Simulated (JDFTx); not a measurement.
The system is ScF3.

```xyz
4
Lattice="4.0125 0.0000 0.0000 0.0000 4.0125 0.0000 0.0000 0.0000 4.0125" Properties=species:S:1:pos:R:3 pbc="T T T"
Sc    0.0000    0.0000    0.0000
F     0.0000    0.0000    2.0062
F     0.0000    2.0062    0.0000
F     2.0062    0.0000    0.0000
```

Base run:

| Item | Value |
| --- | --- |
| Program | JDFTx 1.7.0 (patched build) |
| Functional | PBEsol |
| Potentials or basis | PseudoDojo-SR-PBEsol-0.4.1-standard with smoothed tails |
| Cutoff | 1143 eV |
| Density cutoff | 9143 eV |
| k mesh | 7 × 7 × 7 |
| Occupations | fermi-dirac, width 0.05 eV |
| Spin | no spin polarisation |

Its results: band gap on the k mesh 6.35 eV, indirect (least direct gap 6.86 eV); pressure 0.3 GPa.

Task: The run is repeated on the same cell with these changes: functional from PBEsol to LDA; potentials or basis from PseudoDojo-SR-PBEsol-0.4.1-standard with smoothed tails to PseudoDojo-SR-LDA-0.4.1-standard with smoothed tails. What comes out?

Result: Band gap on the k mesh 6.27 eV, indirect (least direct gap 6.79 eV); pressure -3.2 GPa.

Caveats: an odd mesh through Γ misses points on the zone boundary, where band edges often lie.

Wall times with 4 atoms in the input: LDA single point, 64 s on one thread of Intel Xeon 6975P-C (Granite Rapids); PBEsol single point, 88 s on one thread of Intel Xeon Platinum 8488C (Sapphire Rapids). Launch command: `jdftx -c 1 -i ScF3.in -o ScF3.out`. This isn't a like-for-like benchmark. The hosts were shared with other jobs.
